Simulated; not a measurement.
Sensitivity of the gradients in Na2MoO4 to the input

Cell: a computed structure from the Materials Project (it need not be an observed phase).

Space group Fd-3m:1 (No. 227); a = 9.0313 Å.

| site | Wyckoff | site symmetry | x | y | z |
| --- | --- | --- | --- | --- | --- |
| Na | 16d | .-3m | 0.1250 | 0.1250 | 0.6250 |
| Mo | 8a | -43m | 0.5000 | 0.5000 | 0.0000 |
| O | 32e | .3m | 0.8633 | 0.8633 | 0.3633 |

One atom of each set is listed; the run and its k-mesh use a cell of 14 atoms with edges of 6.39, 6.39, 6.39 Å.

Reference run. All values are calculated (DFT, PBE, plane waves and PAW, scalar-relativistic, 420 eV cutoff, Γ-centred 4×4×4 k-points, Fermi–Dirac smearing 0.02 eV), not measured.

Question: The input is changed as follows: `hamiltonian.hubbard`: not typed → {sites: [{species: Mo, l: d, u_eff: 40.0}]}; `scf.max_iter`: not typed → 80. What happens to V_zz (10²¹ V/m²) and η?

Answer: 

```csv
site,V_zz reference,η reference,V_zz changed,η changed
Na,1.00,0.00,1.25,0.00
O,2.31,0.00,14.65,0.00
```

The largest change of V_zz is on O, from 2.31 to 14.65. Sites without a gradient aren't listed. At these positions the changed run has forces up to 5.9 eV/Å, so its atoms aren't at their own equilibrium. Its pressure is 27 GPa, against 5 GPa in the reference run. SCF iterations: 6 and 14. The changed input holds an enormous U, so its numbers aren't properties of the crystal.

On the reference run: At this cell the principal stresses reach 5 GPa in size with PBE, which can matter for small gradients. The largest force is 0.3 eV/Å, so the atoms aren't at the calculated equilibrium and relaxing them would move these values. Without spin–orbit coupling (the program notes it for Mo) the gradients can shift by some per cent, and by up to a factor of two, as the program warns.

Of two timed runs behind this (inputs of 14 atoms), the shorter took 9.4 s of wall time and the longer 19 s, on one thread of Arm Neoverse V1. Launch command: `dft run input.yaml --threads 1 --pin off --max-ram 2560MiB --backend cpu --events-out ev --progress --plain --runs-dir out`. The hosts were shared, and the program was a development build.
